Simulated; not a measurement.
TlCl:

```
Tl Cl
1.0
     3.83400    0.00000    0.00000
     0.00000    3.83400    0.00000
     0.00000    0.00000    3.83400
Tl Cl
1 1
Direct
  0.00000 0.00000 0.00000
  0.50000 0.50000 0.50000
```

```yaml
Program: an electronic-structure code
Task: relaxation of cell and atoms
Functional: PBE
Potentials_or_basis: all-electron LAPW, scalar-relativistic
Basis_error_allowed: 0.001 eV/atom
k_mesh: 7 × 7 × 7
Occupations: fermi-dirac, width 0.05 eV
Spin: no spin polarisation
```

At the start: volume 28.18 Å³/atom.

Question: How do energy, volume and symmetry change on relaxing?

Answer: Over 4 steps the energy falls by 5.6 meV/atom and the volume is 29.60 Å³/atom (+5.0 %); space group Pm-3m (No. 221, to 0.05 Å).

The path:
```tsv
step	energy change (eV)	largest force (eV/Å)	volume (Å³)
1	0.0000	0.0000	56.36
2	-0.0095	0.0000	58.10
3	-0.0112	0.0000	59.19
4	-0.0112	0.0000	59.19
```

Final structure:
```
Tl Cl
1.0
     3.89722    0.00000    0.00000
     0.00000    3.89722    0.00000
     0.00000    0.00000    3.89722
Tl Cl
1 1
Direct
  0.00000 0.00000 0.00000
  0.50000 0.50000 0.50000
```

Cost: the PBE cell relaxation behind this (2 atoms in its input) took 10 s of wall time on one thread of Arm Neoverse V2, with a peak memory of 0.27 GiB. Command: `dft run input.yaml --threads 1 --pin off --max-ram 3072MiB --backend cpu --events-out ev --progress --plain --runs-dir out`. The host was shared with other jobs. The program was a development build.
